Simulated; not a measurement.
# SnIr: properties of a relaxed candidate

The task, for SnIr: repeat the electronic structure at other levels of theory.

Computed with an electronic-structure code (DFT PBE, scalar-relativistic, plane waves, PAW, unless a step names another level, unless a step's input says otherwise).

1 further run of the same task is left out (it didn't finish).

### Step 1. Starting point

Symmetry: P6_3/mmc, No. 194, hexagonal system. The conventional cell has a = 4.033 Å, b = 4.033 Å, c = 5.660 Å, α = 90.00°, β = 90.00°, γ = 120.00°. Around Sn (site symmetry -6m2) lie 6 Ir at 2.72 Å. Ir (site symmetry -3m) has 6 Sn at 2.72 Å and 2 Ir at 2.83 Å as nearest neighbours.

Coordinates:

```
CELL_PARAMETERS angstrom
4.03263 0.00000 0.00000
-2.01631 3.49236 0.00000
0.00000 0.00000 5.65953
ATOMIC_POSITIONS crystal
Sn 0.33333 0.66667 0.25000
Sn 0.66667 0.33333 0.75000
Ir 0.00000 0.00000 0.00000
Ir 0.00000 0.00000 0.50000
```

At a tolerance of 0.05 Å it has space group P6_3/mmc (No. 194); it has 19.93 Å³/atom, an uncorrected energy of -0.20 eV/atom over the elements and, on its mesh, gap none (metal).

### Step 2. Level of theory: r2SCAN

Contents of input.yaml:

```yaml
crystal:
  lattice:
    - [4.0326299759, 0.0, 0.0]
    - [-2.016314988, 3.4923600032, 0.0]
    - [0.0, 0.0, 5.6595267916]
  atoms:
    - { symbol: Sn, position: [0.3333333333, 0.6666666667, 0.25] }
    - { symbol: Sn, position: [0.6666666667, 0.3333333333, 0.75] }
    - { symbol: Ir, position: [0.0, 0.0, 0.0] }
    - { symbol: Ir, position: [0.0, 0.0, 0.5] }
basis:
  ecutwfc: 500
kpoints:
  mp_grid: { grid: [12, 12, 8] }
  band_path:
    path:
      - [[0.0, 0.0, 0.0], [0.5, 0.0, 0.0], [0.33333333, 0.33333333, 0.0], [0.0, 0.0, 0.0], [0.0, 0.0, 0.5], [0.5, 0.0, 0.5], [0.33333333, 0.33333333, 0.5], [0.0, 0.0, 0.5]]
      - [[0.5, 0.0, 0.5], [0.5, 0.0, 0.0]]
      - [[0.33333333, 0.33333333, 0.5], [0.33333333, 0.33333333, 0.0]]
    npoints: 14
hamiltonian:
  xc: r2scan
scf:
  occupations: { method: gaussian, width: 0.1 }
  n_extra_bands: 10
output:
  forces: true
  stress: true
  eigenvalues: true
  populations: true
  dos: { projected: true, de: 0.02, nscf_kmesh: { grid: [15, 15, 10] } }
  bader: true
  write_density: true
  write_potential: true
  elf: true
  volumetric_format: npy
```

On the command line:

```
$ dft run input.yaml --threads 1 --pin off --max-ram 2560MiB --backend cpu --events-out ev --progress --plain --runs-dir out
```

The log of the run, shortened:

```text
Warning: RAYON_NUM_THREADS=1 ignored (pool sized by the plan → 1); use --threads N
scf.n_extra_bands = 10 over 31 filled bands (N_el = 62.0): the run solves 41 bands
[...]
Pseudopotentials: kind: paw
Pseudopotential: Sn, paw, valence charge 14, recommended cutoff 500 eV (meta_gga), Sn.paw
Pseudopotential: Ir, paw, valence charge 17, recommended cutoff 500 eV (meta_gga), Ir.paw
Functional definition: r2SCAN
[...]
Crystal: 4 atoms, lattice volume = 79.705 Å³
Basis set: ecut = 500 eV, 2079 PW (Γ), exchange–correlation on 120×120×180 points (64 copies of the dense FFT grid, shifted against one another)
Bands: 41, of which v1, the nominal top of the filled ones, is band 31 counted from 1 (30 counted from 0)
Symmetry: 24 space group operations
Space group: P63/mmc (ITA 194), of the structure as read, at distance tolerance 4.3e-5 Å
k-points: 95 of 1152
[...]
SCF iter   1: F=—  HF=-35975.685286 eV  |F-HF|=—  |Δ(HF+E_count)|=         —  Δρ=1.22e-2  dr2=1.71e-1  dr2_τ=1.15e-1  ethr=1.77e-3  ⟨swp⟩=5.9  Hψ=15509  notcnv=0  defer=109
[...]
SCF iter   8: F=-35975.715717 eV  HF=-35975.715717 eV  |F-HF|=8.66e-10  |Δ(HF+E_count)|=   2.86e-9  Δρ=2.15e-6  dr2=3.75e-9  dr2_τ=2.19e-10  ethr=1.61e-10  ⟨swp⟩=13.9  Hψ=26332  notcnv=0
[...]
NSCF: frozen V_eff on 129 k-points
NSCF: frozen V_eff on 162 k-points
SCF converged after 8 iterations
Free energy (F): -35975.715717 eV
[...]
E sigma→0 (E₀):  -35975.711633 eV
Entropy (-TS):   -0.008168 eV (-2.042 meV/atom)
Fermi energy:    15.682041 eV
[...]
--- Forces (eV/Å), atoms counted from 1 ---
  atom   1  Sn     0.00000000    -0.00000000     0.00000000
  atom   2  Sn    -0.00000000     0.00000000     0.00000000
  atom   3  Ir     0.00000000     0.00000000     0.00000000
  atom   4  Ir     0.00000000     0.00000000    -0.00000000
[...]
--- Stress (GPa, compression-positive) ---
       -4.241266      -0.000000       0.000000
       -0.000000      -4.241266       0.000000
        0.000000       0.000000      -3.925694
  P = ⅓ Tr σ = -4.1361 GPa (-41.361 kbar)
--- Band table (eV; the first three rows and the last of 95) ---
[...]
--- Löwdin populations: 4 sites ---
  site symbol       q [e]
     0     Sn     13.9097
     1     Sn     13.9097
     2     Ir     16.9352
     3     Ir     16.9352
  spilling = 0.005004 (of n_electrons = 62.000000)
--- Bader charges: 4 sites ---
  site symbol  charge [e]  shift [e]
     0     Sn      0.8995     0.0021
     1     Sn      0.8995     0.0021
     2     Ir     -0.8995     0.0021
     3     Ir     -0.8995     0.0021
  estimated error of the sums over rays = 5.2e-4 e
```

Wall time 1.9 min (1 thread of Arm Neoverse V2, shared host); peak memory 0.78 GiB.

By site:

```csv
atom,Löwdin electrons,Bader charge (e),Bader volume (Å³)
Sn1,13.91,+0.90,17.7
Sn2,13.91,+0.90,17.7
Ir3,16.94,-0.90,22.1
Ir4,16.94,-0.90,22.1
```

The Löwdin counts miss 0.31 of the 62 electrons, which the atomic orbitals do not span, so they are no charges.

bands.tsv at the labelled points (eV, zero at the Fermi level; the bands nearest the Fermi level):

| point | band 29 | band 30 | band 31 | band 32 | band 33 | band 34 | band 35 | band 36 |
| --- | --- | --- | --- | --- | --- | --- | --- | --- |
| Γ | -0.49 | -0.49 | 2.79 | 2.84 | 2.84 | 5.18 | 5.34 | 7.26 |
| M | -1.31 | -0.90 | -0.77 | -0.59 | -0.46 | 2.96 | 4.00 | 6.77 |
| K | -1.05 | -0.63 | -0.63 | -0.54 | 1.72 | 1.72 | 3.87 | 3.87 |
| Γ | -0.49 | -0.49 | 2.79 | 2.84 | 2.84 | 5.18 | 5.34 | 7.26 |
| A | -2.02 | -2.02 | 1.76 | 1.76 | 5.54 | 5.54 | 5.54 | 5.54 |
| L | -1.49 | -1.49 | -1.33 | -1.33 | 2.90 | 2.90 | 5.12 | 5.12 |
| H | -1.88 | -1.88 | 0.21 | 0.21 | 0.31 | 0.31 | 7.31 | 7.31 |
| A | -2.02 | -2.02 | 1.76 | 1.76 | 5.54 | 5.54 | 5.54 | 5.54 |
| L | -1.49 | -1.49 | -1.33 | -1.33 | 2.90 | 2.90 | 5.12 | 5.12 |
| M | -1.31 | -0.90 | -0.77 | -0.59 | -0.46 | 2.96 | 4.00 | 6.77 |
| H | -1.88 | -1.88 | 0.21 | 0.21 | 0.31 | 0.31 | 7.31 | 7.31 |
| K | -1.05 | -0.63 | -0.63 | -0.54 | 1.72 | 1.72 | 3.87 | 3.87 |

Counts of states by energy window (eV from the Fermi level), total and by projection:

| from | to | total | Sn 5s | Sn 5p | Ir 6s | Ir 5d |
| --- | --- | --- | --- | --- | --- | --- |
| -8 | -7 | 1.72 | 1.14 | 0.09 | 0.07 | 0.39 |
| -7 | -6 | 0.15 | 0.04 | 0.04 | 0.02 | 0.04 |
| -6 | -5 | 1.05 | 0.09 | 0.43 | 0.16 | 0.34 |
| -5 | -4 | 3.41 | 0.12 | 1.18 | 0.19 | 1.87 |
| -4 | -3 | 3.83 | 0.04 | 0.84 | 0.12 | 2.77 |
| -3 | -2 | 5.02 | 0.10 | 0.96 | 0.10 | 3.75 |
| -2 | -1 | 5.55 | 0.07 | 0.53 | 0.16 | 4.68 |
| -1 | 0 | 3.02 | 0.09 | 0.39 | 0.07 | 2.41 |
| 0 | 1 | 1.50 | 0.10 | 0.56 | 0.05 | 0.72 |
| 1 | 2 | 1.47 | 0.14 | 0.61 | 0.04 | 0.60 |
| 2 | 3 | 1.34 | 0.14 | 0.60 | 0.04 | 0.47 |
| 3 | 4 | 1.58 | 0.26 | 0.67 | 0.11 | 0.44 |
| 4 | 5 | 1.90 | 0.19 | 0.88 | 0.27 | 0.39 |
| 5 | 6 | 1.67 | 0.09 | 0.85 | 0.23 | 0.23 |

A further 38 or so states lie below the table's range.

Density in a lattice plane of the grid's cell (edges 4.03 and 5.66 Å, at 0.000 of the third edge), which holds Ir.

Ten even steps from ' ' (0.13 e/Å³) to '@' (8.91 e/Å³):
```
@@%%**--..                  ..--**%%
++++--..                      ..--++
......                          ....
                                    
                                    
                                    
....                              ..
++++--..                      ..--++
@@@@**--..                  ..--**@@
@@@@##==..                  ..==##@@
@@@@**--..                  ..--**@@
++++--..                      ..--++
....                              ..
                                    
                                    
                                    
......                          ....
++++--..                      ..--++
@@%%**--..                  ..--**%%
@@@@##==..                  ..==##@@
```
Columns run along the first of these edges and rows up along the second, over one cell in 18 and 20 even steps from the bottom left corner. Atoms in the plane (fractional): Ir at (0.00, 0.00), Ir at (0.00, 0.50).

ELF in the same plane.

Values, 12 rows by 8 columns:
```
0.65 0.60 0.33 0.32 0.26 0.32 0.33 0.60
0.31 0.28 0.35 0.32 0.26 0.32 0.35 0.28
0.36 0.36 0.40 0.29 0.25 0.29 0.40 0.36
0.32 0.28 0.35 0.32 0.26 0.32 0.34 0.28
0.66 0.60 0.33 0.33 0.26 0.33 0.33 0.60
0.32 0.65 0.35 0.29 0.23 0.29 0.35 0.65
0.66 0.60 0.33 0.33 0.26 0.33 0.33 0.60
0.32 0.28 0.34 0.32 0.26 0.32 0.35 0.28
0.36 0.36 0.40 0.29 0.25 0.29 0.40 0.36
0.31 0.28 0.35 0.32 0.26 0.32 0.35 0.28
0.65 0.60 0.33 0.32 0.26 0.32 0.33 0.60
0.28 0.65 0.36 0.29 0.22 0.29 0.36 0.65
```
Columns run along the first of these edges and rows up along the second, over one cell in 8 and 12 even steps from the bottom left corner. Atoms in the plane (fractional): Ir at (0.00, 0.00), Ir at (0.00, 0.50).

Both are smooth fields of the valence electrons: close to the nuclei they are not physical.

### Step 3. The same system, input altered

Contents of input.yaml:

```yaml
crystal:
  lattice:
    - [4.0326299759, 0.0, 0.0]
    - [-2.016314988, 3.4923600032, 0.0]
    - [0.0, 0.0, 5.6595267916]
  atoms:
    - { symbol: Sn, position: [0.3333333333, 0.6666666667, 0.25] }
    - { symbol: Sn, position: [0.6666666667, 0.3333333333, 0.75] }
    - { symbol: Ir, position: [0.0, 0.0, 0.0] }
    - { symbol: Ir, position: [0.0, 0.0, 0.5] }
basis:
  ecutwfc: 500
kpoints:
  mp_grid: { grid: [12, 12, 8] }
hamiltonian:
  xc: r2scan
scf:
  occupations: { method: gaussian, width: 2.0 }
  max_iter: 50
output:
  forces: true
  eigenvalues: true
  stress: true
```

On the command line:

```
$ dft run input.yaml --threads 1 --pin off --max-ram 2560MiB --backend cpu --events-out ev --progress --plain --runs-dir out
```

The log of the run, shortened:

```text
Warning: RAYON_NUM_THREADS=1 ignored (pool sized by the plan → 1); use --threads N
band count auto-derived: 47 (N_el = 62.0; filled up to band 31; 38 by the electrons, moments and atoms)
[...]
[... 4 set-up lines as earlier in the session ...]
[...]
Crystal: 4 atoms, lattice volume = 79.705 Å³
Basis set: ecut = 500 eV, 2079 PW (Γ), exchange–correlation on 120×120×180 points (64 copies of the dense FFT grid, shifted against one another)
Bands: 47, of which v1, the nominal top of the filled ones, is band 31 counted from 1 (30 counted from 0)
[... 2 set-up lines as earlier in the session ...]
k-points: 95 of 1152
[...]
SCF iter   1: F=—  HF=-35977.744523 eV  |F-HF|=—  |Δ(HF+E_count)|=         —  Δρ=1.00e-2  dr2=2.34e-2  dr2_τ=7.01e-2  ethr=1.77e-3  ⟨swp⟩=8.5  Hψ=19414  notcnv=0
[...]
SCF iter   8: F=-35977.815718 eV  HF=-35977.815718 eV  |F-HF|=2.12e-9  |Δ(HF+E_count)|=   2.48e-8  Δρ=2.85e-6  dr2=9.21e-9  dr2_τ=4.09e-10  ethr=1.61e-10  ⟨swp⟩=9.1  Hψ=17720  notcnv=0
[...]
SCF converged after 8 iterations
Free energy (F): -35977.815718 eV
[...]
E sigma→0 (E₀):  -35975.542557 eV
Entropy (-TS):   -4.546322 eV (-1136.580 meV/atom)
Fermi energy:    16.022479 eV
[...]
--- Forces (eV/Å), atoms counted from 1 ---
  atom   1  Sn     0.00000000    -0.00000000     0.00000000
  atom   2  Sn    -0.00000000     0.00000000     0.00000000
  atom   3  Ir     0.00000000    -0.00000000     0.00000000
  atom   4  Ir    -0.00000000    -0.00000000     0.00000000
[...]
--- Stress (GPa, compression-positive) ---
        4.699288      -0.000000       0.000000
       -0.000000       4.699288       0.000000
        0.000000       0.000000      -2.240900
  P = ⅓ Tr σ = 2.3859 GPa (23.859 kbar)
--- Band table (eV; the first three rows and the last of 95) ---
[...]
```

Run time: 41 s. Hardware: 1 thread of Arm Neoverse V2, shared host; peak memory 0.7 GiB.

### Step 4. Checking the result

The run converged and reported no error. That alone doesn't make the input a sound one.

In the input, scf.occupations.width is 2.0. The width is far wider than usual, so occupations near the Fermi level are blurred and the entropy term grows.

To undo it: set scf.occupations.width to 0.1.

```csv
run,ending,energy change,pressure (GPa),gap (eV),force (eV/Å),cycles,time
step 2,converged,0,-4.1,0.00,0.00,8,1.9 min
altered,converged,+42.3 meV/atom (σ→0),2.4,0.00,0.00,8,41 s
```

Changing the smearing moves the energy by +42.3 meV/atom (σ→0 values), and the pressure goes from -4.1 to 2.4 GPa.

(Part 1 of 2 ends here.)
